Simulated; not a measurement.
GdBr (P-3m1); field of 200 T on the spins.

```
CELL_PARAMETERS angstrom
3.86421 0.00000 0.00000
-1.93210 3.34650 0.00000
0.00000 0.00000 10.07334
ATOMIC_POSITIONS crystal
Gd 0.66667 0.33333 0.85941
Gd 0.33333 0.66667 0.14059
Br 0.66667 0.33333 0.33187
Br 0.33333 0.66667 0.66813
```

The source of the geometry is a structure from the Materials Project; atoms and cell stay fixed.

Settings: PBE, 10×10×4 k mesh, Fermi–Dirac smearing of 0.08 eV. LAPW is all-electron LAPW. Site moments are integrated in spheres about the atoms. Start moments (μB): Gd1 7.2, Gd2 7.2.

Iteration by iteration:

| iteration | Harris–Foulkes energy less the last (meV) | density residual (eV) | M (μB) | ∫|m| (μB) |
| --- | --- | --- | --- | --- |
| 1 | -816.737 | 2.0e+00 | 12.4646 | 12.5427 |
| 2 | -2904.597 | 1.2e+00 | 15.0317 | 15.0559 |
| 3 | -655.094 | 5.0e-01 | 15.5906 | 15.6262 |
| 4 | -126.861 | 1.6e-01 | 15.7321 | 15.7823 |
| 5 | -411.247 | 4.2e-01 | 14.4721 | 14.4989 |
| 6 | -6.467 | 2.1e-02 | 15.6245 | 15.6635 |
| 7 | -26.499 | 1.5e-02 | 15.7065 | 15.7534 |
| 8 | -3.490 | 4.8e-03 | 15.6408 | 15.6890 |
| 9 | -6.296 | 3.0e-03 | 15.4961 | 15.5352 |
| 10 | 0.322 | 9.3e-04 | 15.5995 | 15.6446 |
| 11 | -0.263 | 2.4e-03 | 15.5701 | 15.6130 |
| 12 | -0.095 | 1.4e-04 | 15.5596 | 15.6003 |
| 13 | -0.003 | 4.2e-06 | 15.5651 | 15.6059 |
| 14 | 0.001 | 1.1e-06 | 15.5672 | 15.6080 |
| 15 | 0.001 | 6.5e-08 | 15.5671 | 15.6078 |
| 16 | 0.000 | 1.3e-09 | 15.5671 | 15.6077 |
| 17 | 0.000 | 1.3e-10 | 15.5670 | 15.6076 |
| 18 | 0.000 | 1.6e-10 | 15.5670 | 15.6076 |
| 19 | 0.000 | 2.7e-11 | 15.5670 | 15.6076 |

Site moments (μB): Gd1 7.36, Gd2 7.36, Br3 0.01, Br4 0.01. Cell moment 15.57 μB.

Without U a semilocal functional puts the f levels too near the Fermi level, which can change moments and the order of magnetic states; site and cell moments are spin moments. Spin–orbit coupling is left out although heavy atoms are present. With open f shells a run can end in a state that isn't the lowest. The magnetic state is the one that this cell and start allow. It needn't be the compound's measured order, which may need a larger cell or be absent.

The run behind this (4 atoms in its input) took 64 s of wall time on 2 threads of Intel Xeon 6975P-C (Granite Rapids), with a peak memory of 1.1 GiB. Command: `dft run input.yaml --threads 2 --pin off --max-ram 6144MiB --backend cpu --events-out ev --progress --plain --runs-dir out`. The host was shared, and the program was a development build.
